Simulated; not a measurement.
GdAl2Ge2 with scf.initial_density.chi_scale changed

All numbers are calculated (PBEsol, collinear spin, no spin-orbit coupling; PAW set soft_2, 420 eV, k-mesh 8×8×6), not measured. These are the settings of the reference run.

Cell:

```
Al Gd Ge
1.0
     3.66533   -2.11831    0.00659
     3.66533    2.11831    0.00659
    -0.01402    0.00000    6.62664
Al Gd Ge
2 1 2
Direct
  0.33324 0.33324 0.85610
  0.66676 0.66676 0.14390
  0.00000 0.00000 0.50000
  0.33331 0.33331 0.24321
  0.66669 0.66669 0.75679
```

The reference run of this cell is solved again as a single point with these keys changed:

| key | reference run | changed run |
| --- | --- | --- |
| scf.initial_density.chi_scale | not typed | 0.0 |

Task: How far do the results move?

Result: 

| quantity | reference run | changed run |
| --- | --- | --- |
| energy, changed less reference (meV an atom) | 0 | 0.0 |
| pressure (GPa) | 0.0 | 0.0 |
| largest force (eV/Å) | 0.00 | 0.00 |
| gap on the mesh (eV) | 0.00 | 0.00 |
| moment of the cell (μB) | 7.06 | 7.06 |

The results hardly move, so this setting matters little here, or the typed value is the one that the program takes anyway. It took 17 iterations.

Caveats: the reference run: Gd without a U keeps its half-filled shell, but its 4f levels lie too near the Fermi level; the reference run: open f or d shells may hold a state above the lowest; a single point, atoms not relaxed again.

Time and hardware: of two timed runs behind this (inputs of 5 atoms), the shorter took 13 s of wall time and the longer 63 s, on 8 threads of Arm Neoverse V1. Among them: PBEsol cell relaxation, 63 s. Launch command: `dft run input.yaml --threads 8 --pin off --max-ram 14336MiB --backend cpu --events-out ev --progress --plain --runs-dir out`. The hosts were shared with other jobs. The program was a development build.
